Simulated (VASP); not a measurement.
## TiTeSe under changes of volume

One of the cells (26.530 Å³/atom); the others are scaled copies at fixed shape and fractional positions:

```xyz
3
Lattice="3.7095 0.0000 0.0000 -1.8548 3.2126 0.0000 0.0000 0.0000 6.6787" Properties=species:S:1:pos:R:3 pbc="T T T"
Te    1.8548    1.0709    1.6808
Se    0.0000    2.1417    5.1400
Ti    0.0000    0.0000    6.5365
```

The cell comes from a database or a generator and needn't be the stable form of this composition.

```yaml
Program: VASP 6.6.1
Functional: PBE
Potentials_or_basis: VASP PAW PBE potentials, release 64 (Te, Se, Ti_sv)
Cutoff: 520 eV
k_mesh: 8 × 8 × 4
Occupations: fermi-dirac, width 0.05 eV
Spin: no spin polarisation
```

```tsv
volume (Å³/atom)	energy over the lowest point (meV/atom)	pressure (GPa)	largest force (eV/Å)
24.449	25.82	5.2	0.844
24.970	11.84	3.4	0.613
25.490	3.21	1.9	0.398
26.530	0.00	-0.8	0.070
27.050	?	?	?
27.571	12.60	-3.0	0.388
```

What does the run at 27.050 Å³/atom give?

Energy over the lowest point 4.52 meV/atom; pressure -2.0 GPa; largest force 0.228 eV/Å.

Worked out: A Birch-Murnaghan fit of order 3 (a polynomial in V^(-2/3)) to the other rows has its minimum at 26.20 Å³/atom with B0 = V·E''(V) = 65 GPa and B' = 4.1 at fixed shape and positions, which overstates the stiffness. It gives 4.51 meV/atom at 27.050 Å³/atom, against the run's 4.52, and -dE/dV = -2.0 GPa, against -2.0.

Energies are extrapolated to zero smearing.

Caveats: this functional lacks dispersion, which binds the layers, so the pressure and a relaxed spacing across them are unreliable.

Time and hardware: 6 timed runs behind this (PBE equation of state; inputs of 3 atoms) needed 44 to 65 s of wall time each (median 52 s), on one MPI rank of Intel Xeon Platinum 8488C (Sapphire Rapids). Launch command: `mpirun -np 1 vasp_std > vasp.out`. The hosts were shared with other jobs, which can slow a run.
